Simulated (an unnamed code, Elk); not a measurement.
YbAg by two all-electron programs

```
Yb Ag
1.0
     3.67870    0.00000    0.00000
     0.00000    3.67870    0.00000
     0.00000    0.00000    3.67870
Yb Ag
1 1
Direct
  0.50000 0.50000 0.50000
  0.00000 0.00000 0.00000
```

Atom numbers follow the list: Yb1, Ag2.

The cell is COD entry 2310067, as deposited and not checked against the literature; nothing was relaxed.

Where the f shell is localised, expect the real compound to differ from this run without U.

No spin–orbit coupling, which matters for the heavy atoms here.

All numbers are computed: DFT, PBE, all-electron LAPW, scalar-relativistic (unnamed code); DFT, PBE, all-electron APW+lo, Dirac cores, scalar-relativistic bands (Elk 11.2.3 with local patches).

For LAPW: a Γ-centred 11×11×11 k mesh, Fermi–Dirac smearing of 0.05 eV, basis error target 0.5 meV/atom, no spin polarisation. Elk uses a Γ-centred 9×9×9 k mesh, Fermi–Dirac smearing of 0.0272 eV, R·Kmax = 8 on the mean sphere radius, lmax = 10.

Levels are in eV from the Fermi level of each run, named by the unnamed code's filling and matched by band index.

(1) Give the gap or its absence and band levels at some symmetry points as each program finds them.

(2) How closely do the listed levels (all under 8 eV) agree, and where least?

Results:

(1) Gap: none: with an odd electron count and no spin polarisation the bands can't all be full, a metal in this set-up (spin order or a larger cell could open a gap).
```json
{"quantity": "third level below zero at M (0.500, 0.500, 0.000)", "unnamed code": "-0.335", "Elk": "-0.296", "difference": "+0.039"}
{"quantity": "highest filled level at M (0.500, 0.500, 0.000)", "unnamed code": "-0.258", "Elk": "-0.220", "difference": "+0.038"}
{"quantity": "lowest empty level at M (0.500, 0.500, 0.000)", "unnamed code": "0.684", "Elk": "0.686", "difference": "+0.002"}
{"quantity": "third empty level at M (0.500, 0.500, 0.000)", "unnamed code": "1.586", "Elk": "1.602", "difference": "+0.016"}
{"quantity": "third level below zero at X (0.000, 0.500, 0.000)", "unnamed code": "-0.271", "Elk": "-0.228", "difference": "+0.043"}
{"quantity": "highest filled level at X (0.000, 0.500, 0.000)", "unnamed code": "-0.255", "Elk": "-0.215", "difference": "+0.040"}
{"quantity": "lowest empty level at X (0.000, 0.500, 0.000)", "unnamed code": "1.618", "Elk": "1.637", "difference": "+0.019"}
{"quantity": "third empty level at X (0.000, 0.500, 0.000)", "unnamed code": "2.864", "Elk": "2.879", "difference": "+0.015"}
{"quantity": "third level below zero at R (0.500, 0.500, 0.500)", "unnamed code": "-0.277", "Elk": "-0.235", "difference": "+0.042"}
{"quantity": "lowest empty level at R (0.500, 0.500, 0.500)", "unnamed code": "2.455", "Elk": "2.439", "difference": "-0.016"}
```

(2) On average within 27 meV; the largest difference is 43 meV, for the third level below zero at X (0.000, 0.500, 0.000). Mesh, smearing or basis can differ between the runs, so the differences give a measure of numerical error and don't rank the programs.

Wall-clock with 2 atoms in the input: unnamed code, 40 s, on one thread (processor not recorded). Time covers all that its run computed. The unnamed code was a development build.
